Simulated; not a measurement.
## Mg₂PClO₄: 17O NMR of the central transition

Cell: a computed structure from the Materials Project (it need not be an observed phase), taken as it stands.

Space group Pna2_1 (No. 33); a = 11.0679, b = 8.0107, c = 4.8650 Å.

```csv
site,Wyckoff,site symmetry,x,y,z
Mg1,4a,1,0.3725,0.1633,0.5072
Mg3,4a,1,0.6217,0.4016,0.0005
P,4a,1,0.8336,0.1205,0.9529
Cl,4a,1,0.0621,0.3781,0.2576
O17,4a,1,0.7296,0.4602,0.3473
O18,4a,1,0.7331,0.7783,0.3479
O19,4a,1,0.6518,0.6196,0.7687
O21,4a,1,0.9579,0.1231,0.7968
```

One atom of each set is listed.

All values are calculated (DFT, PBE, plane waves and PAW, scalar-relativistic, 420 eV cutoff, Γ-centred 3×3×5 k-points, Fermi–Dirac smearing 0.02 eV), not measured.

17O has I = 5/2 and Q = -25.58 mb (Pyykkö 2018); at 28.2 T its Larmor frequency is ν₀ = 162.8 MHz. Only the quadrupole interaction is simulated: positions count from each site's isotropic chemical shift, and J coupling is left out, as are shift anisotropy and dipolar coupling, which fast spinning averages.

(1) What does the 17O spectrum (fast magic-angle spinning) show for each site?

Answers

(1) 

| site | first shell | C_Q (MHz) | η | P_Q (MHz) | δ_QIS (ppm) | breadth (kHz) |
| --- | --- | --- | --- | --- | --- | --- |
| O17 | 1 P at 1.55 Å, 2 Mg at 2.02–2.12 Å | -5.25 | 0.52 | 5.48 | -6.79 | 2.57 |
| O18 | 1 P at 1.55 Å, 2 Mg at 2.03–2.08 Å | -5.35 | 0.49 | 5.56 | -7.00 | 2.64 |
| O19 | 1 P at 1.55 Å, 2 Mg at 2.11 Å; also 1 Mg at 3.30 Å | -5.74 | 0.42 | 5.90 | -7.88 | 2.97 |
| O21 | 1 P at 1.57 Å, 1 Mg at 2.08 Å, angle 122°; also 2 Mg at 2.41–2.45 Å | -4.91 | 0.30 | 4.99 | -5.63 | 2.10 |

δ_QIS = −(ν_Q²/30ν₀²)[I(I+1) − 3/4](1 + η²/3) × 10⁶ ppm with ν_Q = 3|C_Q|/[2I(2I−1)]; it falls as 1/B₀² in ppm, and the breadth as 1/B₀ in kHz.

At O17, O18 and O19 V_zz points along its shortest bond, to P (within 3°) in each case. At O21 V_zz points along the shorter of its two bonds, to P (within 1°).

The run behind this (32 atoms in its input) took 2.8 min on one thread of Arm Neoverse V1. Launch command: `dft run input.yaml --threads 1 --pin off --max-ram 2560MiB --backend cpu --events-out ev --progress --plain --runs-dir out`. The host was shared, and the program was a development build.
